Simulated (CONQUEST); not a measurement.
Runs of CONQUEST 1.3 on CsI. It takes space group Pm-3m (No. 221, cubic). Conventional cell: a = 4.567 Å, b = 4.567 Å, c = 4.567 Å, α = 90.00°, β = 90.00°, γ = 90.00°. Cs (site symmetry m-3m) has 8 I at 3.95 Å as nearest neighbours. I (site symmetry m-3m) is surrounded by 8 Cs at 3.95 Å. 

```csv
task,level,potentials or basis,spin,fixed moment (μB),cell,k mesh,smearing,max steps of the ions,cell optimisation,other keys,gap on the mesh (eV),pressure (GPa),moment (μB)
density of states,BLYP,"PseudoDojo NC PBE, SZP, grid cutoff 100 Ha",off,-,as given,6 × 6 × 6,fermi-dirac 0.01 eV,-,-,General.NeutralAtom = F,(a),-,-
density of states,LDA-PZ,"PseudoDojo NC LDA, SZP, grid cutoff 120 Ha",off,-,volume scaled by 0.92,4 × 4 × 4,fermi-dirac 0.027 eV,-,-,-,3.74,-,-
single point,LDA,"PseudoDojo NC LDA, SZP, multi-site functions of range 8 bohr, grid cutoff 100 Ha","collinear, ferromagnetic start",2,as given,"6 × 6 × 6, shifted",methfessel-paxton of order 1 0.003 eV,-,-,SC.AbsResidual = T; Diag.GammaCentred = F,-,10.7,2.00
relaxation of cell and atoms,BP86,"PseudoDojo NC PBEsol, SZ, grid cutoff 80 Ha","collinear, ferromagnetic start",-,"relaxed to 1 GPa from: atoms moved at random, drawn with an rms of 0.15 Å",4 × 4 × 4,fermi-dirac 0.05 eV,25,edges and atoms together,-,3.43,1.0,0.00
```

**Question.** Estimate the missing entries.

**Answer.** (a) 4.13.

Caveats: the atomic basis is small; the basis of atomic orbitals isn't converged, which shifts pressures, moduli and gaps; spin-orbit coupling is left out, which moves the levels of the heavy elements (some runs); the potentials were made for another functional, which shifts forces and pressure (some runs); multi-site functions contract the basis, which raises the energy a little and makes forces and stress less exact (some runs); the total moment is fixed, so each spin has its own Fermi level (some runs); only the three edges of the box relax, its angles stay right (some runs).

A k mesh can miss the band edges, and the runs leave out spin-orbit coupling on Cs, I.

Runs at the PBE level aren't shown here.

Run times: 4 timed runs behind this took 15 to 47 s of wall time each, on one thread of Intel Xeon 6975P-C (Granite Rapids). Of these: BP86 cell relaxation, 25 s; LDA single point, 47 s. Launch command of the longest: `Conquest`. This isn't a like-for-like benchmark. The hosts were shared with other jobs, which can slow a run.
